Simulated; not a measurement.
# MgAu: computed properties

The calculation used an electronic-structure code, DFT r2SCAN, scalar-relativistic, plane waves, PAW.

Cutoff 500 eV; k points 14×14×14 on the computed 2-atom cell (Γ-centred); Gaussian smearing, width 0.10 eV; no spin polarisation.

The structure is relaxed at this level of theory with its symmetry kept. Whether it is the stable form of this composition wasn't checked.

Symmetry: Pm-3m, No. 221, cubic system. Conventional cell: a = 3.272 Å, b = 3.272 Å, c = 3.272 Å, α = 90.00°, β = 90.00°, γ = 90.00°. Mg (site symmetry m-3m) has 8 Au at 2.83 Å as nearest neighbours. Au (site symmetry m-3m) has 8 Mg at 2.83 Å as nearest neighbours.

```
Volume per atom                                                   : 17.51 Å³
Formation energy from the elements' standard states (uncorrected) : -0.611 eV/atom
Generalised Kohn–Sham band gap                                    : none (metal)
Density of states at the Fermi level                              : 0.53 states/eV per cell
Bulk modulus                                                      : 92 GPa
Its pressure derivative                                           : 4.8
Bader charges (e)                                                 : Mg (1 in the cell) 1.62, Au (1 in the cell) -1.62
```

Spin-orbit coupling is left out, which matters for the bands of heavy elements.

Cost: 11 of the runs behind this needed 8 to 36 s of wall time each (median 12 s), on one thread of Arm Neoverse V1 (where recorded). Of these: r2SCAN single point (8 runs), 8.7 to 30 s each; r2SCAN cell relaxation, 36 s. The times give a sense of scale, and aren't a controlled comparison. Some hosts were shared, so the times are rough. The program was a development build.
